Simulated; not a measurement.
Crystal: Li2FeS2.

```
CELL_PARAMETERS angstrom
3.80559 0.00000 0.00000
-1.90279 3.29573 0.00000
0.00000 0.00000 6.08492
ATOMIC_POSITIONS crystal
Fe 0.00000 0.00000 0.00000
S 0.66667 0.33333 0.22407
S 0.33333 0.66667 0.77593
Li 0.66667 0.33333 0.64084
Li 0.33333 0.66667 0.35916
```

The cell comes from a database or a generator and needn't be the stable form of this composition.

Base run:

- Program: an electronic-structure code
- Functional: LDA
- Potentials or basis: built-in PAW
- Cutoff: 420 eV (not typed: the program's choice for these potentials)
- k mesh: 6 × 6 × 4
- Occupations: fermi-dirac, width 0.05 eV
- Spin: collinear spin, ferromagnetic start
- Starting moments: [3.0, 0.0, 0.0, 0.0, 0.0] μB
- Hubbard terms: Fe d U = 3 eV

Its results: band gap on the k mesh 1.40 eV, indirect (least direct gap 1.42 eV); pressure -3.1 GPa; net moment 4.00 μB per cell; site moments Fe +3.48; S +0.11; Li +0.02 μB; largest force 0.065 eV/Å.

Problem. The run is repeated on the same cell with these changes: spin from collinear spin, ferromagnetic start to collinear spin, random start; moments at the start from [3.0, 0.0, 0.0, 0.0, 0.0] to [-1.36, 0.0, 0.0, 0.0, 0.0]. What comes out?

Solution. Band gap on the k mesh 1.06 eV, indirect (least direct gap 1.29 eV); pressure -3.2 GPa; net moment -4.00 μB per cell; site moments Fe -3.48; S -0.11; Li -0.02 μB; largest force 0.063 eV/Å.

Caveats: the magnetic or orbital state may not be the lowest; a cell with one magnetic atom can't hold antiferromagnetic order, which such compounds often take; the PAW data sets come from PBE, with cores solved anew for the run's functional, which leaves a small shift of forces and pressure.

A k mesh can miss the band edges.

Run times: of two timed runs behind this (LDA+U single point; inputs of 5 atoms), the shorter took 2.1 min of wall time and the longer 3.2 min, on 2 threads of Arm Neoverse N1. Launch command: `dft run input.yaml --threads 2 --pin off --max-ram 5632MiB --backend cpu --events-out ev --progress --plain --runs-dir out`. The hosts were shared, so the times are rough. The program was a development build.
